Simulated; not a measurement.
# Cu3Sn: properties at the relaxed cell

One table from this session's results is given with a row withheld; the runs are named, their logs left out.

Method: DFT PBEsol, scalar-relativistic, plane waves, PAW.

1 further run of the same task is left out (set aside as unsound or not needed).

**The system as given**

The structure is orthorhombic, space group Pmmn (No. 59). Conventional cell: a = 4.237 Å, b = 5.444 Å, c = 4.798 Å, α = 90.00°, β = 90.00°, γ = 90.00°. Around Cu (site symmetry mm2) lie 6 Cu at 2.56 to 2.60 Å and 4 Sn at 2.73 Å. Cu (site symmetry m) has 7 Cu at 2.56 to 2.76 Å and 4 Sn at 2.69 to 2.75 Å as nearest neighbours. Sn (site symmetry mm2) has 12 Cu at 2.69 to 2.75 Å as nearest neighbours.

As a file:

```
Cu Sn
1.0
     4.23745    0.00000    0.00000
     0.00000    5.44399    0.00000
     0.00000    0.00000    4.79789
Cu Sn
6 2
Direct
  0.50000 0.00000 0.29579
  0.00000 0.50000 0.70421
  0.00000 0.24620 0.15379
  0.00000 0.75380 0.15379
  0.50000 0.74620 0.84621
  0.50000 0.25380 0.84621
  0.00000 0.00000 0.65406
  0.50000 0.50000 0.34594
```

It is the result of an earlier relaxation at this level (volume 13.84 Å³/atom; gap on the mesh: none (metal)).

The first run:

input.yaml

```yaml
crystal:
  lattice:
    - [4.2374491255, 0.0, 0.0]
    - [0.0, 5.4439875759, 0.0]
    - [0.0, 0.0, 4.7978905481]
  atoms:
    - { symbol: Cu, position: [0.5, 0.0, 0.2957914518] }
    - { symbol: Cu, position: [0.0, 0.5, 0.7042085482] }
    - { symbol: Cu, position: [0.0, 0.246196496, 0.1537894985] }
    - { symbol: Cu, position: [0.0, 0.753803504, 0.1537894985] }
    - { symbol: Cu, position: [0.5, 0.746196496, 0.8462105015] }
    - { symbol: Cu, position: [0.5, 0.253803504, 0.8462105015] }
    - { symbol: Sn, position: [0.0, 0.0, 0.6540621866] }
    - { symbol: Sn, position: [0.5, 0.5, 0.3459378134] }
basis:
  ecutwfc: 420
kpoints:
  mp_grid: { grid: [8, 8, 8] }
  band_path:
    path:
      - [[0.0, 0.0, 0.0], [0.5, 0.0, 0.0], [0.5, 0.5, 0.0], [0.0, 0.5, 0.0], [0.0, 0.0, 0.0], [0.0, 0.0, 0.5], [0.5, 0.0, 0.5], [0.5, 0.5, 0.5], [0.0, 0.5, 0.5], [0.0, 0.0, 0.5]]
      - [[0.5, 0.0, 0.0], [0.5, 0.0, 0.5]]
      - [[0.0, 0.5, 0.0], [0.0, 0.5, 0.5]]
      - [[0.5, 0.5, 0.0], [0.5, 0.5, 0.5]]
    npoints: 14
hamiltonian:
  xc: pbesol
scf:
  occupations: { method: gaussian, width: 0.1 }
  n_extra_bands: 20
output:
  forces: true
  stress: true
  eigenvalues: true
  populations: true
  dos: { projected: true, de: 0.02, nscf_kmesh: { grid: [12, 12, 12] } }
  bader: true
  write_density: true
  write_potential: true
  elf: true
  volumetric_format: npy
```

Launch:

```
$ dft run input.yaml --threads 2 --pin off --max-ram 5120MiB --backend cpu --events-out ev --progress --plain --runs-dir out
```

Steps of the session up to this table: Bands, states and charges; Volume × 0.97; The cell scaled to 1.03 of its volume; Point at V/V0 = 0.94; Point at V/V0 = 1.06.

One table of the session follows, with a row left open; its other results are not shown here.

It belongs to the step «Fit of the equation of state». 

```
volume (Å³/atom)  energy above the lowest point (meV/atom)  pressure (GPa)
          13.005                                      22.2            9.15
          13.420                                       5.2            4.12
          13.835                                       0.0            0.00
          14.250                                         ?               ?
          14.665                                      17.1           -6.26
```

Q: Estimate the row for volume (Å³/atom) = 14.250 from the others.

Worked estimate for «energy above the lowest point (meV/atom)». A straight line through the neighbours (13.835, 0.0) and (14.665, 17.1) gives 0.0 + (17.1 − 0.0) × (14.250 − 13.835) / (14.665 − 13.835) = 8.6; a parabola fitted to 3 rows on both sides gives 4.0.

The run gave: energy above the lowest point (meV/atom): 4.5; pressure (GPa): -3.43. In «energy above the lowest point (meV/atom)» the line misses by +4.1 and the parabola by -0.5.

To keep in mind: The projections leave out shells that the potentials don't hold, such as empty d states.

Wall time of the runs with 8 atoms in the input, where recorded: PBEsol single point, 3.4 min; PBEsol fixed-volume relaxation (4 runs), 3.1 to 4.2 min each. They ran on 2 threads of Arm Neoverse V2. This isn't a like-for-like benchmark. The hosts were shared, and the program was a development build.
